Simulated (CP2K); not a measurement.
MgAl2C2:

```
Al Mg C
1.0
     3.37700    0.00000    0.00000
    -1.68850    2.92457    0.00000
     0.00000    0.00000    5.81700
Al Mg C
2 1 2
Direct
  0.66667 0.33333 0.62270
  0.33333 0.66667 0.37730
  0.00000 0.00000 0.00000
  0.66667 0.33333 0.26540
  0.33333 0.66667 0.73460
```

Program: CP2K 2026.2. Alike in all runs: task band structure; no spin polarisation; cell as given; k mesh 7 × 7 × 4; smearing fermi-dirac 0.05 eV.

Q: Order these runs on this cell by their pressure, lowest first.
A. level r2SCAN; potentials or basis POTENTIAL_UZH Al GTH-SCAN-q3, Mg GTH-SCAN-q10, C GTH-SCAN-q4; TZVP-MOLOPT-SCAN-GTH basis; NGRIDS 4; points a segment of the path (NPOINTS) 6; bands added on the path 4
B. level LDA; potentials or basis GTH_POTENTIALS Al GTH-PADE-q3, Mg GTH-PADE-q10, C GTH-PADE-q4; TZVP-MOLOPT-PBE-GTH basis; NGRIDS 4; points a segment of the path (NPOINTS) 10; bands added on the path 6
C. level PBEsol; potentials or basis POTENTIAL_UZH Al GTH-PBE-q3, Mg GTH-PBE-q10, C GTH-PBE-q4; TZVP-MOLOPT-PBE-GTH basis; NGRIDS 5; points a segment of the path (NPOINTS) 10; bands added on the path 6

A: B (-3.5 GPa), A (-0.7 GPa), C (3.1 GPa).

Caveats: the basis of atomic orbitals isn't converged, which shifts pressures, moduli and gaps; the potentials were made for another functional, which shifts forces and pressure (some runs).

Wall times with 5 atoms in the input: LDA band structure, 90 s; PBEsol band structure, 99 s; r2SCAN band structure, 6.3 min. They ran on one thread of Arm Neoverse V2. Launch command: `OMP_NUM_THREADS=1 cp2k.psmp -i mgal2c2_bands.inp -o mgal2c2_bands.out`. The times give a sense of scale, and aren't a controlled comparison. The hosts were shared with other jobs.
